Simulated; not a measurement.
**Relaxing NaFeO2-type RbLuSe2**

**The experiment.** The Crystallography Open Database holds a measured cell of trigonal RbLuSe2 (space group R-3m) at 153 K (2002, doi:10.1021/ic020324j): a, c = 4.129, 23.614 Å, 29.06 Å³/atom.

Computed with an electronic-structure code (plane waves, PAW, 420 eV cutoff): PBE, scalar-relativistic, no spin polarisation, 10×10×10 k-mesh, Gaussian smearing of 0.05 eV. The datasets are the program's generated set soft_2.

The start was a prototype's sites filled with these elements; the Crystallography Open Database holds the compound in this structure.

Starting cell, 1 % over the database's volume:

```yaml
crystal:
  lattice:
    - [2.10561, 1.21567, 7.64415]
    - [-2.10561, 1.21567, 7.64415]
    - [0.00000, -2.43134, 7.64415]
  atoms:
    - { symbol: Rb, position: [0.50000, 0.50000, 0.50000] }
    - { symbol: Lu, position: [0.00000, 0.00000, 0.00000] }
    - { symbol: Se, position: [0.26670, 0.26670, 0.26670] }
    - { symbol: Se, position: [0.73330, 0.73330, 0.73330] }
```

The steps in volume:

```csv
run,level,k-mesh,kind,V (Å³/atom),P (GPa),E − E(final) (meV/atom),gap on the mesh (eV)
1,PBE,10×10×10,cell and atoms relaxed,30.01,0.0,0.0,1.99
```

The cell is relaxed to zero pressure at this level.

The final structure (symmetry read at 0.01 Å). Symmetry: R-3m, No. 166, trigonal system. The conventional cell has a = 4.169 Å, b = 4.169 Å, c = 23.929 Å, α = 90.00°, β = 90.00°, γ = 120.00°. Around Rb (site symmetry -3m) lie 6 Se at 3.44 Å. Around Lu (site symmetry -3m) lie 6 Se at 2.86 Å. Se (site symmetry 3m) is surrounded by 3 Lu at 2.86 Å. (Shells end 15 % past the nearest neighbour.)

At the final geometry the gap, band path included, is 1.99 eV. The equation of state gives B0 = 37 GPa and B0′ = 4.5. Against the elements' standard states, run alike and uncorrected, the formation energy is -1.68 eV/atom. The runs in the table took roughly 1.5 core-minutes.

**Why it comes out so.**

Formal charges Rb⁺, Lu³⁺, Se²⁻ balance and leave closed shells on every ion, so a band insulator is expected, and the gap is 1.99 eV.

Within 0.6 eV of the edges the projected states are 94 % Se 4p at the top of the valence band and 80 % Lu 5d at the bottom of the conduction band. The lowest excitation takes an electron from Se back to Lu, as in polar semiconductors.

**Comparison.** The computed cell (4.169, 23.929 Å, 30.01 Å³/atom) differs from the database's by +3.3 % in volume, about +1.1 % in length. PBE usually overestimates volumes by a few per cent.

Semilocal functionals underestimate band gaps, commonly by a third or more. For elements this heavy, spin–orbit coupling would shift levels and gaps; it isn't included here.

Hardware used for the timed runs behind this: 2 threads of Intel Xeon 6975P-C (Granite Rapids). The hosts were shared, and the program was a development build.
